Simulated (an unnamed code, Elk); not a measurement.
**What spin–orbit coupling does to the bands of LiBr**

```xyz
2
Lattice="0.0000 2.7445 2.7445 2.7445 0.0000 2.7445 2.7445 2.7445 0.0000" Properties=species:S:1:pos:R:3 pbc="T T T"
Li    0.0000    0.0000    0.0000
Br    2.7445    2.7445    2.7445
```

Atoms are numbered in the order listed.

The cell is COD entry 1011363, as deposited and not checked against the literature; nothing was relaxed. It is an old determination, and later ones may differ.

Levels of theory: DFT, PBE, all-electron APW+lo, Dirac cores, scalar-relativistic bands (Elk 11.2.3 with local patches); DFT, PBE, all-electron APW+lo, Dirac cores, scalar-relativistic bands with second-variational spin-orbit coupling (Elk 11.2.3 with local patches).

Sampling and basis: a Γ-centred 9×9×9 k mesh, Fermi–Dirac smearing of 0.0272 eV, R·Kmax = 8 on the mean sphere radius, lmax = 10, no spin polarisation; the unnamed code's LAPW agrees with Elk's plain run of this crystal within 0.15 eV in the gap (where the two part, Elk's levels and gaps are left out).

Levels between -6 and 4 eV, each run counted from its own valence-band top. Scalar levels are listed once for both spins; with the coupling every spinor state is counted. Levels near the edges of the range can cross them.

Q: At Γ (0.000, 0.000, 0.000) the scalar-relativistic levels are -0.01 (×3). What are they with spin–orbit coupling?

A: -0.53 (×2), 0.00 (×4).

Q: At X (0.500, 0.000, 0.500) the scalar-relativistic levels are -2.90, -1.15 (×2). What are they with spin–orbit coupling?

A: -3.09 (×2), -1.45 (×2), -1.18 (×2).

Q: Without the coupling the gap is 4.98 eV. And with it?

A: 4.81 eV, direct at Γ.

Wall time of the runs with 2 atoms in the input: unnamed code, 6.5 s on one thread (processor not recorded). The unnamed code was a development build.
